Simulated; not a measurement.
The system is Mn3Si.

```
CELL_PARAMETERS angstrom
0.00000 2.86100 2.86100
2.86100 0.00000 2.86100
2.86100 2.86100 0.00000
ATOMIC_POSITIONS crystal
Mn 0.75000 0.75000 0.75000
Mn 0.25000 0.25000 0.25000
Mn 0.50000 0.50000 0.50000
Si 0.00000 0.00000 0.00000
```

Base run:

| Property | Result |
| --- | --- |
| Program | unnamed code |
| Functional | r2SCAN |
| Potentials or basis | all-electron LAPW, scalar-relativistic |
| Cutoff | 282 eV |
| Density cutoff | 1129 eV |
| Basis error allowed | 0.002 eV/atom |
| k mesh | 8 × 8 × 8 |
| Occupations | fermi-dirac, width 0.05 eV |
| Spin | collinear spin, ferromagnetic start |
| Starting moments | [4.0, 4.0, 4.0, 0.0] μB |

Its results: pressure -4.7 GPa; net moment 1.00 μB per cell; site moments Mn -0.45, -1.99, +3.33; Si +0.08 μB.

The run is repeated on the same cell with these changes: functional from r2SCAN to LDA. What comes out?

Pressure -23.3 GPa; net moment 1.04 μB per cell; site moments Mn -0.73, +2.44; Si +0.03 μB.

Not every run made on this cell is shown here.

Wall times with 4 atoms in the input: LDA band structure, 27 s; r2SCAN band structure, 6.1 min. They ran on 4 threads of Arm Neoverse V1. The times give a sense of scale, and aren't a controlled comparison. The hosts were shared with other jobs. The program was a development build.
